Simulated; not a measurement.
GeH4 on the (100) surface of ZnS, space group P6_3mc (No. 186) (top face towards +c; held atoms: 1, 2, 3, 4, 5, 6, 7, 8), one molecule per 47.3 Å². Starting structure (random tilt, lowest atom H over a top S site; the molecule's atoms stand last):

```yaml
crystal:
  lattice:
    - [7.58789, 0.00000, 0.00000]
    - [0.00000, 6.23549, 0.00000]
    - [0.00000, 0.00000, 24.84717]
  atoms:
    - { symbol: Zn, position: [0.50000, 0.99439, 0.32197] }
    - { symbol: Zn, position: [0.00000, 0.99439, 0.32197] }
    - { symbol: S, position: [0.50000, 0.62061, 0.32197] }
    - { symbol: S, position: [0.00000, 0.62061, 0.32197] }
    - { symbol: Zn, position: [0.75000, 0.49439, 0.36605] }
    - { symbol: Zn, position: [0.25000, 0.49439, 0.36605] }
    - { symbol: S, position: [0.75000, 0.12061, 0.36605] }
    - { symbol: S, position: [0.25000, 0.12061, 0.36605] }
    - { symbol: Zn, position: [0.75000, 0.98954, 0.45812] }
    - { symbol: Zn, position: [0.25000, 0.98954, 0.45812] }
    - { symbol: S, position: [0.75000, 0.61196, 0.45729] }
    - { symbol: S, position: [0.25000, 0.61196, 0.45729] }
    - { symbol: Zn, position: [0.00000, 0.43419, 0.47988] }
    - { symbol: Zn, position: [0.50000, 0.43419, 0.47988] }
    - { symbol: S, position: [0.00000, 0.09277, 0.50375] }
    - { symbol: S, position: [0.50000, 0.09277, 0.50375] }
    - { symbol: Ge, position: [0.49191, 0.27749, 0.64242] }
    - { symbol: H, position: [0.50000, 0.09277, 0.60074] }
    - { symbol: H, position: [0.48441, 0.18224, 0.70000] }
    - { symbol: H, position: [0.32498, 0.41487, 0.63218] }
    - { symbol: H, position: [0.65823, 0.42009, 0.63676] }
```

These are results of an electronic-structure code, DFT PBE+D3(BJ), scalar-relativistic, plane waves, PAW, not measurements. Cutoff 420 eV; k points 2×3×1 on the computed 21-atom cell (Γ-centred); Gaussian smearing, width 0.05 eV; no spin polarisation. The cell repeats along c with a dipole correction in the vacuum.

E_ads is per molecule, from the clean relaxed slab and the free relaxed molecule; negative means bound; no zero-point or thermal terms, forces under 0.04 eV/Å, and the free molecule is spin-polarised where open-shell. Heights count from the highest slab atom.

Question: How strongly does it adsorb?

Answer: -0.35 eV.

Question: Does the molecule survive, and how close does it come to the surface?

Answer: It stays whole. Its lowest atom lies 1.42 Å over the highest slab atom; shortest contacts H–Zn 2.11 Å.

Question: How does the dipole along +c change?

Answer: The dipole changes by +0.198 e·Å a cell.

Each end is the local minimum that its start leads to.

Wall time of the runs, where recorded: PBE+D3(BJ) single point (3 runs, 5 to 21 atoms), 1.8 to 9.8 s each; PBE+D3(BJ) cell relaxation (4 atoms), 30 s; PBE+D3(BJ) relaxation (5 runs, 5 to 21 atoms), 13 s to 4.5 min each. They ran on 4 threads of various Arm Neoverse and Intel Xeon processors. Launch command of the longest: `dft run input.yaml --threads 4 --pin off --max-ram 10240MiB --backend cpu --events-out ev --progress --plain --runs-dir out`. The times give a sense of scale, and aren't a controlled comparison. The hosts were shared with other jobs. The program was a development build.
